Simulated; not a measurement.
Runs of the program on GdNi. The structure is orthorhombic, space group Cmcm (No. 63). The conventional cell has a = 3.778 Å, b = 10.365 Å, c = 4.221 Å, α = 90.00°, β = 90.00°, γ = 90.00°. Around Gd (site symmetry m2m) lie 7 Ni at 2.90 to 2.99 Å. Ni (site symmetry m2m) has 2 Ni at 2.58 Å and 6 Gd at 2.90 to 2.92 Å as nearest neighbours.

```tsv
task	level	spin	cell	k mesh	smearing	points for each segment of the path	gap on the mesh (eV)	pressure (GPa)	moment (μB)	largest force (eV/Å)
band structure	PBE	collinear, ferromagnetic start	as given	8 × 8 × 6	fermi-dirac 0.05 eV	14	none	-0.2	14.44	0.12
band structure	PBE	non-collinear, ferromagnetic start, SOC	as given	6 × 6 × 5	fermi-dirac 0.05 eV	14	none	-0.2	14.46	(a)
single point	PBE	collinear, ferromagnetic start	as given	8 × 8 × 6	gaussian 0.011 eV	-	none	-0.2	14.49	0.12
relaxation of cell and atoms	PBE	collinear, ferromagnetic start	relaxed	8 × 8 × 6	fermi-dirac 0.05 eV	-	none	0.0	(b)	-
phonons	PBEsol	collinear, ferromagnetic start	as given	6 × 6 × 5	fermi-dirac 0.05 eV	-	none	-	14.54	-
```

Alike in all rows: potentials or basis built-in PAW; cutoff (eV) 420.

Fill in the values left out.

(a) 0.10; (b) 14.43.

Caveats: without U or exact exchange the f levels are misplaced, which can close gaps and shift moments and volumes; spin-orbit coupling is left out, which moves the levels of the heavy elements (some runs); the thresholds are loose for stress (some runs); the plane-wave basis is chosen anew once the cell has moved, so the energies of steps on either side of that aren't comparable (some runs); the PAW data sets come from PBE, with cores solved anew for the run's functional, which leaves a small shift of forces and pressure (some runs).

A k mesh can miss the band edges, and rows without SOC leave out spin-orbit coupling on Gd.

A gap of «none» marks a metal or a gap under the smearing width.

Wall time of the runs: PBE single point (4 atoms), 11 s; PBE band structure (4 atoms), 14 s; PBE cell relaxation (4 atoms), 58 s; PBE band structure with spin-orbit coupling (4 atoms), 92 s; PBEsol phonon run, 2.4 min. They ran on 2 threads of AMD EPYC 9R45 (Zen 5) or Intel Xeon Platinum 8259CL (Skylake/Cascade Lake). Launch command: `dft run input.yaml --threads 2 --pin off --max-ram 5632MiB --backend cpu --events-out ev --progress --plain --runs-dir out`. The times give a sense of scale, and aren't a controlled comparison. The hosts were shared, so the times are rough. The program was a development build.
